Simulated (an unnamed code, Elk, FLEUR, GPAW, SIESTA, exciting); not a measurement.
**CdSe: programs and potentials compared**

```xyz
2
Lattice="0.0000 3.0703 3.0703 3.0703 0.0000 3.0703 3.0703 3.0703 0.0000" Properties=species:S:1:pos:R:3 pbc="T T T"
Cd    0.0000    0.0000    0.0000
Se    1.5351    1.5351    1.5351
```

The cell is a database's computed one, not the measured one.

Alike in all runs: task band structure; functional PBE; k mesh 8 × 8 × 8; occupations fermi-dirac, width 0.05 eV; no spin polarisation; no spin-orbit coupling. Pressure is positive in compression and, in plane waves, holds the error of the finite cutoff, which the unnamed code's Pulay term estimates and takes out. Gaps are the smaller of the mesh's and the band path's.

```csv
program and potentials,plane-wave cutoff (eV),notes,band gap (eV),pressure (GPa)
"SIESTA, files PseudoDojo sr-pbe-0.4.1-standard, TZDP (energy shift 0.003 Ry; two zetas on semicore shells)",-,atomic basis; 18 valence electrons an atom on average,0.71,1.79
"SIESTA, files PseudoDojo sr-pbe-0.4.1-standard, TZP (energy shift 0.003 Ry; two zetas on semicore shells)",-,atomic basis; 18 valence electrons an atom on average,0.69,1.56
"SIESTA, files PseudoDojo sr-pbe-0.4.1-standard, DZP (energy shift 0.003 Ry; two zetas on semicore shells)",-,atomic basis; 18 valence electrons an atom on average,0.78,1.42
"Elk, all-electron APW+lo",-,-,0.55,-
"FLEUR, all-electron, FLAPW",-,-,0.55,-
"unnamed code, unnamed-code PAW (files of its older set among them)",620,18 valence electrons an atom on average,0.55,1.31
"GPAW, GPAW PAW data sets (gpaw-data 1.2.1)",600,9 valence electrons an atom on average,0.54,1.07
"unnamed code, SPMS NC",816,18 valence electrons an atom on average; Pulay term of +0.10 GPa included,0.54,1.32
"SIESTA, files PseudoDojo sr-pbe-0.4.1-standard, SZP (energy shift 0.005 Ry)",-,atomic basis; 18 valence electrons an atom on average,1.07,2.39
"exciting, all-electron LAPW+lo, shipped species files, valence relativity iora*",-,-,0.55,-
"unnamed code, all-electron LAPW, scalar-relativistic",-,-,?,?
```

Q: Estimate from the other rows what the run with the unnamed code, all-electron LAPW, scalar-relativistic gave.

A: Band gap 0.55 eV; pressure 1.30 GPa. The other rows, which needn't bracket it: band gap 0.54 to 1.07; pressure 1.07 to 2.39.

Wall-clock times with 2 atoms in the input: PBE band structure in the unnamed code (3 runs), 12 to 21 s each on 1 to 2 threads. They ran on various AMD EPYC, Arm Neoverse and Intel Xeon processors. Each time covers all that its run computed. The hosts were shared, and the unnamed code was a development build.
